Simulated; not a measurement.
## Co₂C, a database entry at a rescaled volume

```yaml
crystal:
  lattice:
    - [2.91134, 0.00000, 0.00000]
    - [0.00000, 4.46866, 0.00000]
    - [0.00000, 0.00000, 4.39248]
  atoms:
    - { symbol: Co, position: [0.00000, 0.34700, 0.25800] }
    - { symbol: Co, position: [0.50000, 0.15300, 0.75800] }
    - { symbol: Co, position: [0.00000, 0.65300, 0.74200] }
    - { symbol: Co, position: [0.50000, 0.84700, 0.24200] }
    - { symbol: C, position: [0.00000, 0.00000, 0.00000] }
    - { symbol: C, position: [0.50000, 0.50000, 0.50000] }
```

Single point with r2SCAN, no spin polarisation. Cutoff 500 eV, PAW datasets, 9×6×6 Γ-centred k mesh, methfessel-paxton filling (width 0.0175 eV).

**Question.** What is the formation energy?

**Answer.** 0.29 eV an atom against the elements' usual phases (free molecules for gases, crystals otherwise, with no correction for O₂ or N₂), so at this geometry it isn't bound against them. Relaxing would lower it.

**Question.** What does the stress say?

**Answer.** The pressure is -18.0 GPa (compression positive), so with the atoms held at these fractions the cell would first shrink. The principal stresses -18.6, -18.1, -17.4 GPa differ, so its shape would change too.

**Question.** Which atom feels the largest force, and which way?

**Answer.** The largest is on Co1 (and as large on other atoms): 0.30 eV/Å, components (0.00, 0.10, 0.28). It makes 146° with the line to a nearest neighbour, C5 at 1.92 Å, pointing away from it.

**Question.** What do density and ELF say about some of the short contacts?

**Answer.** Co–C at 1.92 Å: least valence density 0.82 e/Å³ and ELF 0.41 there. These are pseudo-fields; inside the PAW spheres they differ from the all-electron ones.

**Question.** What happens at the Fermi level?

**Answer.** It is a metal, with about 6.3 states/eV a cell as the mean within 0.25 eV of the Fermi level, mostly Co d (95 %).

Origin: a database entry at a rescaled volume. Caveats: no spin polarisation, so a magnetic state may lie lower; atoms or cell far from equilibrium.

Timing: the run behind this (6 atoms in its input) needed 2 min of wall time on one thread of Intel Xeon Platinum 8375C (Ice Lake). The command was `dft run input.yaml --threads 1 --pin off --max-ram 2560MiB --backend cpu --events-out ev --progress --plain --runs-dir out`. The host was shared with other jobs. The program was a development build.
